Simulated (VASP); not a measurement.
A run of VASP 6.6.1:

File INCAR:

```
SYSTEM = Te2W
ALGO = Normal
EDIFF = 1E-7
EDIFFG = -0.005
ENCUT = 600
GGA = PE
IBRION = 2
ISIF = 3
ISMEAR = 0
IVDW = 12
LASPH = .True.
LCHARG = .False.
LREAL = .False.
LWAVE = .False.
NELM = 80
NSW = 90
PREC = Accurate
SIGMA = 0.03
```

KPOINTS

```
k-points
0
Gamma
  9 9 2
  0 0 0
```

POSCAR

```
Te2W                                    
1.0
    3.4989114985     -0.0000000001      0.0000000000
   -1.7494557444      3.0301462380     -0.0000000000
    0.0000000000      0.0000000000     13.7263345625
  Te              W             
     4     2
Direct
     0.3333333300000021    0.6666666699999979    0.8831161012698966
     0.6666666699999979    0.3333333300000021    0.1168838987301034
     0.6666666699999979    0.3333333300000021    0.3831161012698964
     0.3333333300000021    0.6666666699999979    0.6168838987301034
     0.3333333300000021    0.6666666699999979    0.2500000000000000
     0.6666666699999979    0.3333333300000021    0.7500000000000000
```

Potentials or basis: VASP PAW PBE potentials, release 64 (Te, W_sv).

Run with:

```bash
$ cat potpaw_PBE.64/Te/POTCAR potpaw_PBE.64/W_sv/POTCAR > POTCAR
$ mpirun -np 1 vasp_std > vasp.out
```

Hardware: 1 thread of AMD EPYC 9R45 96-Core Processor (Zen 5), on a shared host.

Problem. Estimate the wall time of this run.

Solution. Run time: 4 min on 1 thread of AMD EPYC 9R45 96-Core Processor (Zen 5), with other jobs on the host, peak memory 0.34 GiB. Counts: scf iterations 43, k points 24, ion steps 6.
